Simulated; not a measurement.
**A run on AlNi$_{3}$ that went wrong**

Intended: AlNi$_{3}$, PBE, plane waves and PAW. The input:

```yaml
crystal:
  lattice:
    - [5.0091156652, 0.0, 0.0]
    - [-2.5045578326, 4.3380214166, 0.0]
    - [0.0, 0.0, 4.04025638]
  atoms:
    - { symbol: Al, position: [0.6666666667, 0.3333333333, 0.25] }
    - { symbol: Al, position: [0.3333333333, 0.6666666667, 0.75] }
    - { symbol: Ni, position: [0.32852, 0.16426, 0.75], spin: -0.22 }
    - { symbol: Ni, position: [0.83574, 0.16426, 0.75], spin: -0.22 }
    - { symbol: Ni, position: [0.83574, 0.67148, 0.75], spin: -0.22 }
    - { symbol: Ni, position: [0.67148, 0.83574, 0.25], spin: -0.22 }
    - { symbol: Ni, position: [0.16426, 0.83574, 0.25], spin: -0.22 }
    - { symbol: Ni, position: [0.16426, 0.32852, 0.25], spin: -0.22 }
basis:
  ecutwfc: 420
kpoints:
  mp_grid: { grid: [12, 12, 10] }
hamiltonian:
  xc: pbe
scf:
  occupations: { method: gaussian, width: 0.1 }
  n_extra_bands: 0
output:
  forces: true
  stress: true
  eigenvalues: true
  populations: true
magnetization:
  spin_polarized: true
```

Command:

```bash
dft run input.yaml --threads 2 --pin off --max-ram 5120MiB --backend cpu --events-out ev --progress --plain --runs-dir out
```

The program printed:

```text
Error: inconsistent input (scf.n_extra_bands): n_bands = 57 cannot host the net starting moment |Σ_I m_I| = 1.3200 μB: with N_el = 114 the majority spin channel must hold (N_el + |M|)/2 = 57.6600 electrons at no more than one per band — at least 58 bands (57 bands cap the reachable moment at 2·n_bands − N_el = 0.0000 μB); raise scf.n_extra_bands until at least 58 bands are solved (omitted, it auto-derives to 70)
```

Question: What is wrong, and how is it cured?

Answer: The fault is too few bands for the starting moment. The majority spin channel needs (N + |M|)/2 bands for N electrons and a moment M. The cure is more bands.

Fix (which also takes the starting moments of the reference run):

```diff
 crystal:
   atoms:
-    - { symbol: Ni, position: [0.32852, 0.16426, 0.75], spin: -0.22 }
-    - { symbol: Ni, position: [0.83574, 0.16426, 0.75], spin: -0.22 }
-    - { symbol: Ni, position: [0.83574, 0.67148, 0.75], spin: -0.22 }
-    - { symbol: Ni, position: [0.67148, 0.83574, 0.25], spin: -0.22 }
-    - { symbol: Ni, position: [0.16426, 0.83574, 0.25], spin: -0.22 }
-    - { symbol: Ni, position: [0.16426, 0.32852, 0.25], spin: -0.22 }
+    - { symbol: Ni, position: [0.32852, 0.16426, 0.75], spin: -0.21 }
+    - { symbol: Ni, position: [0.83574, 0.16426, 0.75], spin: -0.21 }
+    - { symbol: Ni, position: [0.83574, 0.67148, 0.75], spin: -0.21 }
+    - { symbol: Ni, position: [0.67148, 0.83574, 0.25], spin: -0.21 }
+    - { symbol: Ni, position: [0.16426, 0.83574, 0.25], spin: -0.21 }
+    - { symbol: Ni, position: [0.16426, 0.32852, 0.25], spin: -0.21 }
 scf:
-  n_extra_bands: 0
```

Result of the mended run: a pressure of 6.86 GPa, a largest force of 0.096 eV/Å, no gap, site moments (μB) Ni -0.20 (×6).

Time of the mended run: 2.7 min on 2 threads of Intel(R) Xeon(R) Processor @ 2.50GHz (Skylake/Cascade Lake), on a shared host, peak memory 1.1 GiB.